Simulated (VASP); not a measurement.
# Ni3Sn2S2 (e600) (R-3m) in VASP: single point with PBEsol

Aim: the single point of Ni3Sn2S2 (e600) with PBEsol.

All numbers are computed with VASP 6.6.1; they aren't measurements. Logs are shortened: lines on timing, memory, paths and dates and some standing lists are left out, and cuts for length are marked.

### 1 Starting point

Symmetry: R-3m, No. 166, trigonal system. The conventional cell has a = 5.459 Å, b = 5.459 Å, c = 13.169 Å, α = 90.00°, β = 90.00°, γ = 120.00°. Around Ni (site symmetry 2/m) lie 2 S at 2.22 Å. Sn (site symmetry -3m) has 6 Ni at 2.70 Å as nearest neighbours. Sn (site symmetry -3m) has 6 Ni at 2.73 Å and 2 S at 2.83 Å as nearest neighbours. S (site symmetry 3m) has 3 Ni at 2.22 Å as nearest neighbours.

### 2 Single point, PBEsol

Input file INCAR:

```
SYSTEM = Ni3Sn2S2
PREC = Accurate
ENCUT = 520
EDIFF = 1E-6
ISMEAR = 0
SIGMA = 0.1
LREAL = .False.
LASPH = .True.
NELM = 100
ALGO = Fast
ISIF = 2
LWAVE = .False.
LCHARG = .False.
GGA = PS
NBANDS = 44
```

Input file KPOINTS:

```
Automatic mesh
0
Gamma
  6 6 6
  0 0 0
```

Input file POSCAR:

```
Ni3Sn2S2
1.0
    2.7297239500      1.5760068573      4.3895359142
   -2.7297239500      1.5760068573      4.3895359142
    0.0000000000     -3.1520137147      4.3895359142
Ni Sn S
3 2 2
Direct
    0.0000000000      0.5000000000      0.5000000000
    0.5000000000      0.0000000000      0.5000000000
    0.5000000000      0.5000000000      0.0000000000
    0.5000000000      0.5000000000      0.5000000000
    0.0000000000      0.0000000000      0.0000000000
    0.2150000000      0.2150000000      0.2150000000
    0.7850000000      0.7850000000      0.7850000000
```

Potentials or basis: VASP PAW PBE potentials, release 64 (Ni, Sn_d, S).

Command:

```
$ cat potpaw_PBE.64/Ni/POTCAR potpaw_PBE.64/Sn_d/POTCAR potpaw_PBE.64/S/POTCAR > POTCAR
$ mpirun -np 1 vasp_std > vasp.out
```

OUTCAR:

```text
SYSTEM = Ni3Sn2S2
   PREC = Accurate
   ENCUT = 520
   EDIFF = 1E-6
   ISMEAR = 0
   LREAL = .False.
   LASPH = .True.
   NELM = 100
   ISIF = 2
   GGA = PS

 ion  position               nearest neighbor table
   1  0.000  0.500  0.500-   6 2.22   7 2.22   4 2.70   4 2.70   5 2.73   5 2.73   3 2.73   3 2.73
                             2 2.73   2 2.73
   2  0.500  0.000  0.500-   6 2.22   7 2.22   4 2.70   4 2.70   5 2.73   3 2.73   3 2.73   5 2.73
                             1 2.73   1 2.73
   3  0.500  0.500  0.000-   6 2.22   7 2.22   4 2.70   4 2.70   2 2.73   1 2.73   2 2.73   1 2.73
                             5 2.73   5 2.73
   4  0.500  0.500  0.500-   1 2.70   2 2.70   2 2.70   1 2.70   3 2.70   3 2.70   6 3.22   7 3.22
                             6 3.22   7 3.22   6 3.22   7 3.22
   5  0.000  0.000  0.000-   1 2.73   2 2.73   1 2.73   2 2.73   3 2.73   3 2.73   6 2.83   7 2.83

   6  0.215  0.215  0.215-   3 2.22   2 2.22   1 2.22   5 2.83   4 3.22   4 3.22   4 3.22
   7  0.785  0.785  0.785-   3 2.22   2 2.22   1 2.22   5 2.83   4 3.22   4 3.22   4 3.22

  LATTYP: Found a trigonal (rhomboedric) cell.
 ALAT       =     5.4040000000
 COS(alpha) =     0.4896868315

  Lattice vectors:

 A1 = (   2.7297239500,   1.5760068573,   4.3895359142)
 A2 = (  -2.7297239500,   1.5760068573,   4.3895359142)
 A3 = (   0.0000000000,  -3.1520137147,   4.3895359142)

Analysis of symmetry for initial positions (statically):
=====================================================================
 Subroutine PRICEL returns:
 Original cell was already a primitive cell.

 Routine SETGRP: Setting up the symmetry group for a
 trigonal (rhombohedral) supercell.

 Subroutine GETGRP returns: Found 12 space group operations
 (whereof 12 operations were pure point group operations)
 out of a pool of 12 trial point group operations.

The static configuration has the point symmetry D_3d.

Analysis of symmetry for dynamics (positions and initial velocities):
=====================================================================
 Subroutine PRICEL returns:
 Original cell was already a primitive cell.

 Routine SETGRP: Setting up the symmetry group for a
 trigonal (rhombohedral) supercell.

 Subroutine GETGRP returns: Found 12 space group operations
 (whereof 12 operations were pure point group operations)
 out of a pool of 12 trial point group operations.

The dynamic configuration has the point symmetry D_3d.

 Subroutine INISYM returns: Found 12 space group operations
 (whereof 12 operations are pure point group operations),
 and found     1 'primitive' translations

----------------------------------------------------------------------------------------

                                     Primitive cell

  volume of cell :     113.3044

  direct lattice vectors                    reciprocal lattice vectors
     2.729723950  1.576006857  4.389535914     0.183168705  0.105752501  0.075938172
    -2.729723950  1.576006857  4.389535914    -0.183168705  0.105752501  0.075938172
     0.000000000 -3.152013715  4.389535914     0.000000000 -0.211505002  0.075938172

  length of vectors
     5.404000000  5.404000000  5.404000000     0.224724213  0.224724213  0.224724213

  position of ions in fractional coordinates (direct lattice)
     1.000000000  0.500000000  0.500000000
     0.500000000  1.000000000  0.500000000
     0.500000000  0.500000000  1.000000000
     0.500000000  0.500000000  0.500000000
     0.000000000  0.000000000  0.000000000
     0.215000000  0.215000000  0.215000000
     0.785000000  0.785000000  0.785000000

  ion indices of the primitive-cell ions
   primitive index   ion index
                 1           1
                 2           2
                 3           3
                 4           4
                 5           5
                 6           6
                 7           7

----------------------------------------------------------------------------------------

 KPOINTS: Automatic mesh

Automatic generation of k-mesh.
 Grid dimensions read from file:
 generate k-points for:    6    6    6

 Generating k-lattice:

  Cartesian coordinates                     Fractional coordinates (reciprocal lattice)
     0.030528117  0.017625417  0.012656362     0.166666667  0.000000000  0.000000000
    -0.030528117  0.017625417  0.012656362     0.000000000  0.166666667  0.000000000
     0.000000000 -0.035250834  0.012656362    -0.000000000 -0.000000000  0.166666667

  Length of vectors
     0.037454035  0.037454035  0.037454035

  Shift w.r.t. Gamma in fractional coordinates (k-lattice)
     0.000000000  0.000000000  0.000000000

 Subroutine IBZKPT returns following result:
 ===========================================

 Found     32 irreducible k-points:

 Following reciprocal coordinates:
            Coordinates               Weight
  0.000000  0.000000  0.000000      1.000000
  0.166667  0.000000  0.000000      6.000000
  0.333333 -0.000000 -0.000000      6.000000
  0.500000  0.000000  0.000000      3.000000
  0.166667  0.166667 -0.000000      6.000000
  0.333333  0.166667  0.000000     12.000000
[... 16 lines left out ...]
  0.500000  0.500000  0.166667      6.000000
 -0.333333  0.500000  0.166667     12.000000
 [... further k-points ...]
   k-points           NKPTS =     32   k-points in BZ     NKDIM =     32   number of bands    NBANDS=     44
   number of dos      NEDOS =    301   number of ions     NIONS =      7
   total plane-waves  NPLWV =  64000
   dimension x,y,z NGX =    40 NGY =   40 NGZ =   40
   dimension x,y,z NGXF=    80 NGYF=   80 NGZF=   80
   ions per type =               3   2   2
   NGX,Y,Z   is equivalent  to a cutoff of  12.31, 12.31, 12.31 a.u.
   NGXF,Y,Z  is equivalent  to a cutoff of  24.61, 24.61, 24.61 a.u.
 SYSTEM =  Ni3Sn2S2
   PREC   = accura    normal or accurate (medium, high low for compatibility)
   ISTART =      0    job   : 0-new  1-cont  2-samecut
   ICHARG =      2    charge: 1-file 2-atom 10-const
   ISPIN  =      1    spin polarized calculation?
   LNONCOLLINEAR =      F non collinear calculations
   LSORBIT =      F    spin-orbit coupling
   LASPH  =      T    aspherical Exc in radial PAW
   ENCUT  =  520.0 eV  38.22 Ry    6.18 a.u.  10.05 10.05 10.05*2*pi/ulx,y,z
   NELM   =    100;   NELMIN=  2; NELMDL= -5     # of ELM steps
   EDIFF  = 0.1E-05   stopping-criterion for ELM
   LREAL  =      F    real-space projection
   EDIFFG = 0.1E-04   stopping-criterion for IOM
   NSW    =      0    number of steps for IOM
   IBRION =     -1    ionic relax: 0-MD 1-quasi-New 2-CG
   NFREE  =      0    steps in history (QN), initial steepest desc. (CG)
   ISIF   =      2    stress and relaxation
   ISYM   =      2    0-nonsym 1-usesym 2-fastsym
   POTIM  = 0.5000    time-step for ionic-motion
   TEBEG  =    0.0;   TEEND  =   0.0 temperature during run
   PSTRESS=    0.0 pullay stress
   NELECT =      70.0000    total number of electrons
   NUPDOWN=      -1.0000    fix difference up-down
   EMIN   =  10.00;   EMAX   =-10.00  energy-range for DOS
   EFERMI =   0.00;   METHOD = LEGACY
   ISMEAR =     0;   SIGMA  =   0.10  broadening in eV -4-tet -1-fermi 0-gaus
   EFERMI_NEDOS =   21; number of points for ismear=-14 and -15
   IALGO  =     68    algorithm
   IMIX   =      4    mixing-type and parameters
     AMIX     =   0.40;   BMIX     =  1.00
     AMIX_MAG =   1.60;   BMIX_MAG =  1.00
  volume/ion in A,a.u.               =      16.19       109.23
  Fermi-wavevector in a.u.,A,eV,Ry     =   1.394308  2.634859 26.451003  1.944094
  Thomas-Fermi vector in A             =   2.517869
   LORBIT       =      0    0 simple, 1 ext, 2 COOP (PROOUT), +10 PAW based schemes
   GGA     = PS    functional components
   LHFCALC =     F    Hartree Fock is set to
   AEXX    =    0.0000 exact exchange contribution
   IVDW    =     0    specifies the selected vdW correction
   LEPSILON=     F    determine dielectric tensor
   LRPA    =     F    only Hartree local field effects (RPA)
 non-spin polarized calculation
 RMM-DIIS sequential band-by-band and
 Gauss-broadening in eV      SIGMA  =   0.10
  energy-cutoff  :      520.00
  volume of cell :      113.30
 maximum number of plane-waves:      3070
   NGX = 21   NGY = 21   NGZ = 21

 number of electron      69.9999965 magnetization

 Free energy of the ion-electron system (eV)
  ---------------------------------------------------
  ext. energy  EPLUGINS =         0.00000000
  ---------------------------------------------------
  free energy    TOTEN  =       -38.78112659 eV

  energy without entropy =      -38.76413706  energy(sigma->0) =      -38.77263182

 E-fermi :   8.8276     XC(G=0): -11.6716

 val. band max:        8.8077688095   @ k =   0.5000   0.3333   0.0000
 cond. band min:       8.8300169214   @ k =   0.5000   0.0000   0.0000
 fundamental gap:      0.0222481119
 Fermi energy:         8.8276474588

 k-point     1 :       0.0000    0.0000    0.0000
  band No.  band energies     occupation
      1     -12.7009      2.00000
      2     -12.7009      2.00000
      3     -12.6476      2.00000
      4     -12.6341      2.00000
      5     -12.6341      2.00000
      6     -12.5838      2.00000
[... 36 lines left out ...]
     43      13.1017      0.00000
     44      16.4465      0.00000

 k-point     2 :       0.1667    0.0000    0.0000
  band No.  band energies     occupation
      1     -12.7001      2.00000
      2     -12.6997      2.00000
      3     -12.6458      2.00000
      4     -12.6316      2.00000
      5     -12.6308      2.00000
      6     -12.5841      2.00000
[... 36 lines left out ...]
     43      13.1669      0.00000
     44      16.1194      0.00000

 k-point     3 :       0.3333   -0.0000   -0.0000
  band No.  band energies     occupation
      1     -12.6986      2.00000
      2     -12.6974      2.00000
      3     -12.6420      2.00000
      4     -12.6260      2.00000
      5     -12.6236      2.00000
      6     -12.5849      2.00000
[... 976 lines left out ...]
     43      13.9354      0.00000
     44      15.2337      0.00000

 k-point    24 :      -0.3333    0.5000    0.1667
  band No.  band energies     occupation
      1     -12.6995      2.00000
      2     -12.6960      2.00000
      3     -12.6410      2.00000
      4     -12.6247      2.00000
      5     -12.6216      2.00000
      6     -12.5847      2.00000
[... 36 lines left out ...]
     43      14.0554      0.00000
     44      15.3202      0.00000

 [... further k-points ...]
[... 5 lines left out ...]
  --------------------------------------------------------------------------------------
  -------------------------------------------------------------------------------------
  Total       -2.8538612     -2.8538612     -3.2807734      0.0000000      0.0000000      0.0000000
  in kB      -40.3549438    -40.3549438    -46.3916824      0.0000000      0.0000000      0.0000000
  external PRESSURE =     -42.3671900 kB  Pullay stress =       0.0000000 kB

 VOLUME and BASIS-vectors are now :
 -----------------------------------------------------------------------------
  energy-cutoff  :      520.00
  volume of cell :      113.30
      direct lattice vectors                 reciprocal lattice vectors
     2.729723950  1.576006857  4.389535914     0.183168705  0.105752501  0.075938172
    -2.729723950  1.576006857  4.389535914    -0.183168705  0.105752501  0.075938172
     0.000000000 -3.152013715  4.389535914     0.000000000 -0.211505002  0.075938172

 POSITION                                       TOTAL-FORCE (eV/Angst)
 -----------------------------------------------------------------------------------
     -1.36486     -0.78800      4.38954        -0.000000     -0.000000     -0.000000
      1.36486     -0.78800      4.38954        -0.000000     -0.000000      0.000000
      0.00000      1.57601      4.38954         0.000000      0.000000     -0.000000
      0.00000     -0.00000      6.58430        -0.000000      0.000000      0.000000
      0.00000      0.00000      0.00000         0.000000     -0.000000      0.000000
      0.00000     -0.00000      2.83125         0.000000     -0.000000      1.006844
      0.00000     -0.00000     10.33736         0.000000      0.000000     -1.006844
 -----------------------------------------------------------------------------------
    total drift:                                0.000000      0.000000     -0.000000

  FREE ENERGIE OF THE ION-ELECTRON SYSTEM (eV)
  ---------------------------------------------------
  free  energy   TOTEN  =       -38.7811265862 eV

  energy  without entropy=      -38.7641370603  energy(sigma->0) =      -38.77263182
```

Wall time 4 min (1 thread of AMD EPYC 7R13 (Zen 3), shared host); peak memory 0.29 GiB.

What came out:

```yaml
Free_energy: -38.7811 eV
Pressure: -4.2 GPa
Largest_force: 1.007 eV/Å
Band_gap_on_the_k_mesh: none (metal or under the smearing width)
```

Forces on the atoms (eV/Å):
```
Ni   0.000  0.000  0.000
Ni   0.000  0.000  0.000
Ni   0.000  0.000  0.000
Sn   0.000  0.000  0.000
Sn   0.000  0.000  0.000
S    0.000  0.000  1.007
S    0.000  0.000 -1.007
```

Levels at points of the mesh, in eV from the Fermi level:
| k point | band 32 | band 33 | band 34 | band 35 | band 36 | band 37 | band 38 | band 39 |
| --- | --- | --- | --- | --- | --- | --- | --- | --- |
| (0.00, 0.00, 0.00) | -1.35 | -1.35 | -0.69 | -0.44 | -0.37 | -0.37 | 0.11 | 3.18 |
| (0.50, 0.00, 0.00) | -1.27 | -0.75 | -0.26 | -0.23 | 0.00 | 0.96 | 1.65 | 2.04 |
| (0.50, 0.50, 0.00) | -1.26 | -1.21 | -0.66 | 0.15 | 0.61 | 1.89 | 1.96 | 2.99 |
| (0.50, 0.50, 0.50) | -0.69 | -0.36 | -0.36 | -0.21 | -0.21 | 0.84 | 2.64 | 3.10 |

Caveat: the PAW data sets were made with another functional, which shifts forces and pressure a little; the run has no spin polarisation.
